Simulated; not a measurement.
TiRh: the effect of target pressure

The system is TiRh.

```
Rh Ti
1.0
     2.98800    0.00000    0.00000
     0.00000    2.98800    0.00000
     0.00000    0.00000    3.35000
Rh Ti
1 1
Direct
  0.00000 0.00000 0.00000
  0.50000 0.50000 0.50000
```

Alike in all runs:

* Program: an electronic-structure code
* Task: relaxation of cell and atoms
* Functional: PBEsol
* Potentials or basis: built-in PAW
* Cutoff: 420 eV (not typed: the program's choice for these potentials)
* k mesh: 9 × 9 × 8
* Occupations: fermi-dirac, width 0.05 eV
* Spin: no spin polarisation

Each run relaxes the cell or the atoms first.

| target pressure | relaxed volume (Å³/atom) |
| --- | --- |
| 0 GPa | 14.44 |
| 2 GPa | 14.31 |
| 5 GPa | ? |
| 10 GPa | 13.83 |
| 20 GPa | 13.33 |
| 30 GPa | 12.91 |

Question: What does the run with target pressure 5 GPa give?

Answer: Relaxed volume 14.12 Å³/atom.

Worked out: In Murnaghan's law V^(-B') rises as a straight line in P. The other rows fit best with B' = 4.0, V0 = 14.44 Å³/atom and B0 = 212 GPa, which gives 14.12 Å³/atom at 5 GPa, against the run's 14.12.

Caveats: the plane-wave basis is chosen anew once the cell has moved, so the energies of steps on either side of that aren't comparable; the PAW data sets come from PBE, with cores solved anew for the run's functional, which leaves a small shift of forces and pressure.

Run times: 6 timed runs behind this (PBEsol cell relaxation; inputs of 2 atoms) needed 8.1 to 9.1 s of wall time each (median 8.4 s), on 2 threads of Arm Neoverse V1. Launch command: `dft run input.yaml --threads 2 --pin off --max-ram 5632MiB --backend cpu --events-out ev --progress --plain --runs-dir out`. The hosts were shared, and the program was a development build.
